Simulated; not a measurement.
# Electric field gradients in RbLuS2

```yaml
crystal:
  lattice:
    - [1.99550, 1.15210, 7.61267]
    - [-1.99550, 1.15210, 7.61267]
    - [0.00000, -2.30420, 7.61267]
  atoms:
    - { symbol: Rb, position: [0.00000, 0.00000, 0.00000] }
    - { symbol: Lu, position: [0.50000, 0.50000, 0.50000] }
    - { symbol: S, position: [0.23030, 0.23030, 0.23030] }
    - { symbol: S, position: [0.76970, 0.76970, 0.76970] }
```

Atom numbers follow the list: Rb1, Lu2, S3, S4.

Structure: COD 4030790, as refined from experiment and not relaxed.

Methods: DFT, PBE, all-electron PAW with datasets made for the crystal, scalar-relativistic; DFT, PBE, PAW with the program's default frozen-core files, scalar-relativistic.

For the crystal-made all-electron datasets (AE datasets): a Γ-centred 9×9×9 k mesh, Fermi–Dirac smearing of 0.01 eV, cutoff 340 eV (chosen by the program for this cell), no spin polarisation. PAW takes a cutoff of 420 eV at this cell. The runs share mesh, smearing and spin set-up.

No spin–orbit coupling: at heavy atoms the gradients can be off by tens of per cent for that reason.

Vzz is the principal value of largest size of the traceless field-gradient tensor, in 10²¹ V/m², and η = (Vxx − Vyy)/Vzz with |Vzz| ≥ |Vyy| ≥ |Vxx|.

| site | site symmetry | Vzz (η), AE datasets | Vzz (η), PAW |
| --- | --- | --- | --- |
| Rb1 | -3m | -6.97 (η = 0.00) | -7.08 (η = 0.00) |
| Lu2 | -3m | 4.82 (η = 0.00) | 4.64 (η = 0.00) |
| S3 | 3m | -0.40 (η = 0.00) | -0.41 (η = 0.00) |

The Cartesian tensor at Rb1 from AE datasets, in 10²¹ V/m²:

```
 3.48  0.00  0.00
 0.00  3.48  0.00
 0.00  0.00 -6.97
```

Time and hardware: of two timed runs behind this (inputs of 4 atoms), the shorter took 57 s of wall time and the longer 79 s, on one thread (processor not recorded). Launch command: `dft run input.yaml --threads 1 --pin off --max-ram 3072MiB --backend cpu --events-out ev --progress --plain --runs-dir out`. The program was a development build.
